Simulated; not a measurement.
**MoS2: V on a Mo site**

Computed with an electronic-structure code, DFT PBE, scalar-relativistic, plane waves, PAW. Run with 420 eV cutoff, 2×2×2 k-mesh, shifted by half a step, Gaussian smearing of 0.01 eV, collinear spin.

Host crystal, relaxed:

```yaml
crystal:
  lattice:
    - [1.59259, 0.91948, 7.43832]
    - [-1.59259, 0.91948, 7.43832]
    - [0.00000, -1.83896, 7.43832]
  atoms:
    - { symbol: Mo, position: [0.99978, 0.99978, 0.99978] }
    - { symbol: S, position: [0.40313, 0.40313, 0.40313] }
    - { symbol: S, position: [0.26309, 0.26309, 0.26309] }
```

Supercell of 39 atoms, rows in host cell vectors: 2 1 -2; -2 2 1; 1 -2 2. Atoms relax at the host's cell from a start displaced at random by 0.05 Å near the defect, so other minima may exist. The cell is small, so energies carry finite-size errors of tenths of an eV. The host's Kohn–Sham gap is 1.45 eV. Atoms are taken from and returned to the elements' standard states. Charged cells are corrected for image charges with the computed static dielectric tensor (mean 9.7) and aligned with the host's potential at far atoms (alignment terms reach 0.24 eV). No band-filling term is added, and the Fermi level counts from the host's valence band top.

Starting moments were lost in some runs.

Defect: V on a Mo site set at (0.000, 0.000, 0.000) of the host cell. Before relaxation its nearest neighbours are 6 S at 2.41 Å.

```json
{"charge": "+1", "E_f at the valence band top (eV)": "0.62", "over the neutral state (eV)": "0.34", "moment (μB)": "0.00", "largest move (Å)": "0.06", "atoms near the site": "6 S at 2.36 Å"}
{"charge": "0", "E_f at the valence band top (eV)": "0.27", "over the neutral state (eV)": "0.00", "moment (μB)": "1.00", "largest move (Å)": "0.05", "atoms near the site": "6 S at 2.36 Å"}
{"charge": "-1", "E_f at the valence band top (eV)": "0.45", "over the neutral state (eV)": "0.17", "moment (μB)": "0.00", "largest move (Å)": "0.05", "atoms near the site": "6 S at 2.36 Å"}
```

Among the charges computed the stable one is 0 at the valence band top, changing to -1 at 0.17 eV. In charge +1 the extra carrier would gain by moving to a band edge of the host, so it isn't bound in the gap.

Time and hardware: 7 of the runs behind this needed 3.3 s to 3.6 min of wall time each (median 65 s), on 1 to 10 threads of various AMD EPYC and Intel Xeon processors (where recorded). For example: PBE single point, 65 s on 4 threads; PBE relaxation (3 runs), 3.4 to 3.6 min each on 4 threads. Launch command of the longest: `dft run input.yaml --threads 4 --pin off --max-ram 10240MiB --backend cpu --events-out ev --progress --plain --runs-dir out`. Each time covers all that its run computed. Some machines were shared, so the times are rough. The program was a development build.
